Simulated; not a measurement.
# BePd: a vibration from a frozen displacement

Method: DFT r2SCAN, scalar-relativistic, plane waves, PAW. The runs took a 500 eV cutoff, a Γ-centred 16×16×16 mesh and Gaussian smearing (0.15 eV). No spin polarisation. Energies are free energies at this smearing, counted from the undisturbed cell; pressure is positive in compression.

Zero of the scan (as given, not relaxed at this level; it stands at -0.1 GPa, and it needn't be the usual structure):

```
CELL_PARAMETERS angstrom
2.81300 0.00000 0.00000
0.00000 2.81300 0.00000
0.00000 0.00000 2.81300
ATOMIC_POSITIONS crystal
Be 0.00000 0.00000 0.00000
Pd 0.50000 0.50000 0.50000
```

Every Pd atom is moved by x along the Cartesian unit vector (0.707, 0.707, 0.000); the cell and all other atoms stay fixed. The cell's volume is 22.26 Å³; the moved atoms weigh 106.420 u together and the others 9.012 u. Some rows repeat others by symmetry and weren't run.

```
  x (Å)  ΔE (meV/cell) total force on the moved atoms along the move (eV/Å) pressure (GPa)
-0.3000         205.58                                                1.4708          5.0716
-0.2625         154.69                                                1.2462          3.8287
-0.2250         111.91                                                1.0376          2.7650
-0.1875          76.69                                                0.8429          1.8750
-0.1500          48.54                                                0.6610          1.1543
-0.1125          27.07                                                0.4875          0.5978
-0.0750          11.95                                                0.3210          0.2027
-0.0375           2.98                                                0.1592         -0.0334
 0.0000           0.00                                                0.0000         -0.1119
 0.0375           2.98                                               -0.1592         -0.0334
 0.0750          11.95                                               -0.3210          0.2027
 0.1125          27.07                                               -0.4875          0.5978
 0.1500          48.54                                               -0.6610          1.1543
 0.1875          76.69                                               -0.8429          1.8750
 0.2250         111.91                                               -1.0376          2.7650
 0.2625         154.69                                               -1.2462          3.8287
 0.3000         205.58                                               -1.4708          5.0716
```

Question: What frequency belongs to this motion?

Answer: The force constant is k = −dF/dx = 4.246 eV/Å², from the parabola through x = -0.0375, 0 and 0.0375. In every cell the moved atoms swing against the rest, so the mass is μ = m₁m₂/(m₁ + m₂) = 8.309 u, and ν̃ = 521.5 cm⁻¹ × √(|k|/μ) = 373 cm⁻¹. To first order in x, and within 1 %, the force on every atom lies along the move and, within each of the two groups, in proportion to the atom's mass, so this is itself a mode at the zone centre of this cell.

Question: How far does the harmonic law reach?

Answer: At x = -0.300 Å, kx²/2 = 191.09 meV against the computed 205.58 meV (+7.6 %): the well is still close to harmonic there.

Question: The pressure changes with x². What does that say about the frequency under compression?

Answer: With E = k(V)x²/2, k ∝ V^(−2γ) and x scaling with the cell as V^(1/3), P − P0 = −∂E/∂V = (2γ − 2/3) ΔE/V. At x = 0.0750 Å, V(P − P0) = 22.26 × 0.31467 / 160.2 eV = 43.72 meV and ΔE = 11.95 meV, so γ = 1/3 + V(P − P0)/(2ΔE) = 2.16. This is the Grüneisen parameter of the motion under uniform scaling of the cell: shrinking the cell evenly by 1 % in volume raises the frequency by about 2.16 %.

In a metal these slopes depend on the k mesh and the smearing.

Time and hardware: 9 of the runs behind this (r2SCAN single point; inputs of 2 atoms) took 7.8 to 60 s of wall time each (median 44 s), on one thread of Arm Neoverse V1 or Arm Neoverse V2. Launch command: `dft run input.yaml --threads 1 --pin off --max-ram 2560MiB --backend cpu --events-out ev --progress --plain --runs-dir out`. The hosts were shared, and the program was a development build.
